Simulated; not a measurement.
Crystal: YZn.

```
Y Zn
1.0
     0.00000    2.96299    2.96299
     2.96299    0.00000    2.96299
     2.96299    2.96299    0.00000
Y Zn
1 1
Direct
  0.00000 0.00000 0.00000
  0.50000 0.50000 0.50000
```

The cell comes from a database or a generator and needn't be the stable form of this composition.

```yaml
Program: an electronic-structure code
Task: single point
Functional: PBE
Potentials_or_basis: built-in PAW
Cutoff: "420 eV (not typed: the program's choice for these potentials)"
k_mesh: 8 × 8 × 8
Occupations: fermi-dirac, width 0.05 eV
Spin: no spin polarisation
```

On this cell: pressure -0.2 GPa; largest force zero by symmetry; band gap on the k mesh none (metal or under the smearing width).

The same run follows on a disturbed copy (atoms moved at random, drawn with an rms of 0.05 Å):

```
Y Zn
1.0
     0.00000    2.96299    2.96299
     2.96299    0.00000    2.96299
     2.96299    2.96299    0.00000
Y Zn
1 1
Direct
  0.00675 0.99076 0.00456
  0.51287 0.48906 0.49591
```

Question: What changes?

Answer: The energy (extrapolated to zero smearing) moves by +0.9 meV/atom; pressure -0.2 GPa; largest force 0.106 eV/Å; band gap on the k mesh none (metal or under the smearing width).

Forces in eV/Å, atoms in the order of the input:
```
Y   -0.095 -0.023  0.041
Zn   0.095  0.023 -0.041
```

Timing: of two timed runs behind this (PBE single point; inputs of 2 atoms), the shorter took 1.2 s of wall time and the longer 6.8 s, on 2 threads of Arm Neoverse V2. Launch command: `dft run input.yaml --threads 2 --pin off --max-ram 5120MiB --backend cpu --events-out ev --progress --plain --runs-dir out`. The hosts were shared, and the program was a development build.
